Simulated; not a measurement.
**ThRu3B2 (ThB2Ru3-type): other levels of theory at one geometry**

One table from this session's results is given with a row withheld; the runs are named, their logs left out.

Computed with an electronic-structure code (DFT at several levels, plane waves, PAW, unless a step's input says otherwise).

2 further runs of the same task are left out: 1 that didn't finish, 1 set aside as unsound or not needed.

## Starting point

Symmetry: P6/mmm, No. 191, hexagonal system. Conventional cell: a = 5.545 Å, b = 5.545 Å, c = 3.074 Å, α = 90.00°, β = 90.00°, γ = 120.00°. Th (site symmetry 6/mmm) is surrounded by 2 Th at 3.07 Å and 12 Ru at 3.17 Å and 6 B at 3.20 Å. B (site symmetry -6m2) is surrounded by 6 Ru at 2.22 Å and 3 Th at 3.20 Å. Around Ru (site symmetry mmm) lie 4 B at 2.22 Å.

As a file:

```
CELL_PARAMETERS angstrom
5.54528 0.00000 0.00000
-2.77264 4.80236 0.00000
0.00000 0.00000 3.07412
ATOMIC_POSITIONS crystal
Th 0.00000 0.00000 0.00000
B 0.33333 0.66667 0.00000
B 0.66667 0.33333 0.00000
Ru 0.50000 0.00000 0.50000
Ru 0.50000 0.50000 0.50000
Ru 0.00000 0.50000 0.50000
```

This cell comes from an earlier session at PBE: 13.644 Å³/atom at 0.00 GPa, on a 6×6×10 mesh, no gap.

Levels to run: PBE+SOC; r²SCAN; PBEsol; LDA. Hardware: 4 threads of Arm Neoverse V1, shared host.

The first run:

input.yaml reads:

```yaml
crystal:
  lattice:
    - [5.5452837325, 0.0, 0.0]
    - [-2.7726418662, 4.8023565835, 0.0]
    - [0.0, 0.0, 3.0741221069]
  atoms:
    - { symbol: Th, position: [0.0, 0.0, 0.0] }
    - { symbol: B, position: [0.3333333333, 0.6666666667, 0.0] }
    - { symbol: B, position: [0.6666666667, 0.3333333333, 0.0] }
    - { symbol: Ru, position: [0.5, 0.0, 0.5] }
    - { symbol: Ru, position: [0.5, 0.5, 0.5] }
    - { symbol: Ru, position: [0.0, 0.5, 0.5] }
basis:
  ecutwfc: 420
  ecutrho_ratio: 4
kpoints:
  mp_grid: { grid: [6, 6, 10] }
hamiltonian:
  xc: pbe
scf:
  occupations: { method: gaussian, width: 0.05 }
output:
  forces: true
  stress: true
  eigenvalues: true
  populations: true
  hubbard: { sites: [{ species: Th, l: f }] }
  dos: { projected: true, de: 0.02 }
  write_density: true
  write_potential: true
  elf: true
  volumetric_format: npy
magnetization:
  noncollinear: true
  spin_orbit: true
```

Launch:

```
$ dft run input.yaml --threads 4 --pin off --max-ram 8192MiB --backend cpu --events-out ev --progress --plain --runs-dir out
```

Steps of the session up to this table: PBE+SOC; r²SCAN; PBEsol; LDA.

One of the session's tables, all rows but one given; the rest of the session is left out.

```
  level  pressure (GPa)
    PBE             0.0
    LDA           -11.3
 PBEsol               ?
PBE+SOC            -0.1
 r²SCAN            -2.5
```

**Question.** Estimate the row for PBEsol.

**Answer.** pressure (GPa): -7.0. In the column «pressure (GPa)» it lies between LDA (-11.3) and r²SCAN (-2.5).

The pressure runs from -11.3 GPa (LDA) to 0.0 GPa (PBE); a negative pressure means that level wants a smaller cell, a positive one a larger cell. Total energies of different levels have different zeros and can't be compared.

Wall time of the runs with 6 atoms in the input: LDA single point, 3 s; PBEsol single point, 3 s; r2SCAN single point, 7.9 s; PBE single point, 23 s; PBE single point with spin-orbit coupling, 29 s. They ran on 4 threads of Arm Neoverse V1. Each time covers all that its run computed. The machines were shared, and the program was a development build.
